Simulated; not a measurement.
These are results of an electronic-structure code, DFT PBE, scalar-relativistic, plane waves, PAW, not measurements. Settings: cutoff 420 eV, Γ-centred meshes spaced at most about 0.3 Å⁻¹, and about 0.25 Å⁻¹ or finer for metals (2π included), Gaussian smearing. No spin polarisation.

The zero of energy is the elements' standard structures at the same level; no fitted shifts are applied.

These are static total energies at zero pressure. The k mesh leaves some 4 meV/atom of noise in the energy of each metallic cell. These runs have no spin–orbit coupling, which can matter for Ta.

Other known phases may be missing.

Formation energies in the Ta–Be system:

| phase | lowest cell reached from | ΔE_f (eV/atom) |
| --- | --- | --- |
| Ta | the element | -0.001 |
| Be | the element | 0.000 |
| Ta2Be | a Materials Project cell | -0.165 |
| Ta3Be2 | a Materials Project cell | -0.180 |
| TaBe2 | a Materials Project cell | -0.188 |
| TaBe3 | a Materials Project cell | -0.234 |
| Ta2Be17 | a Materials Project cell | -0.181 |
| TaBe12 | a Materials Project cell | -0.137 |

The lowest database cell of Ta (-0.001) lies slightly below the reference, hence the non-zero entry.

Task: Which phases lie on the convex hull?

Result: Ta2Be, Ta3Be2, TaBe3, Ta2Be17, TaBe12 and the elements. Within 10 meV/atom of the hull, too near to call: Ta3Be2, TaBe12.

Task: Into what does TaBe2 decompose, and with what gain?

Result: Into 23.8 % Ta3Be2 + 76.2 % TaBe3 by atoms, gaining 33 meV/atom.

Some structure types and database cells were kept out of the candidates from the start, so a known form may be missing.
